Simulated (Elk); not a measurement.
Deep levels in YbO

```
Yb O
1.0
     0.00000    2.37453    2.37453
     2.37453    0.00000    2.37453
     2.37453    2.37453    0.00000
Yb O
1 1
Direct
  0.00000 0.00000 0.00000
  0.50000 0.50000 0.50000
```

Atoms are numbered in the order listed.

Structure from Materials Project entry mp-1216 (possibly hypothetical), not relaxed further.

Where the f shell is localised, expect the real compound to differ from this run without U.

All numbers below come from DFT, PBE, all-electron APW+lo, Dirac cores, scalar-relativistic bands in Elk 11.2.3 with local patches.

The runs use a Γ-centred 10×10×10 k mesh, Fermi–Dirac smearing of 0.0272 eV, R·Kmax = 8 on the mean sphere radius, lmax = 10, no spin polarisation; no run of a second program bears this one out, and levels, gaps and moments can depend on Elk's basis and start.

Levels are Kohn–Sham eigenvalues in eV below the Fermi level. Cores are solved by the Dirac equation on point nuclei, without Breit or QED terms; the bands are scalar-relativistic. These are initial-state values: measured binding energies are usually larger (except deep s levels of the heaviest atoms), while splittings and shifts carry over better.

Yb1 (sphere radius 2.51 bohr, 68.07 e inside): 1s 61166.9, 2s 10355.0, 2p1/2 9875.6, 2p3/2 8828.4, 3s 2332.4, 3p1/2 2121.1, 3p3/2 1898.85, 3d3/2 1539.73, 3d5/2 1491.18, 4s 457.08, 4p1/2 371.60, 4p3/2 321.24, 4d3/2 180.78, 4d5/2 171.60

Q: List the core levels of O2.

A: 1s 507.56.

Shifts from these values (positive: deeper below the Fermi level) under changes of the run:

| change | Yb1 1s (eV) | Yb1 4d5/2 (eV) | O2 1s (eV) |
| --- | --- | --- | --- |
| functional PBEsol | ? | ? | -1.80 |
| volume scaled by 1.03 | -0.01 | -0.03 | -0.01 |

Q: Fill in "Yb1 1s (eV)" for the row "functional PBEsol".

A: -23.65.

Q: Fill in "Yb1 4d5/2 (eV)" for the row "functional PBEsol".

A: -0.16.

Cost: 3 timed runs behind this (inputs of 2 atoms) needed 54 to 63 s of wall time each, on one thread of Arm Neoverse N1 (where recorded). Some hosts were shared with other jobs, which can slow a run.
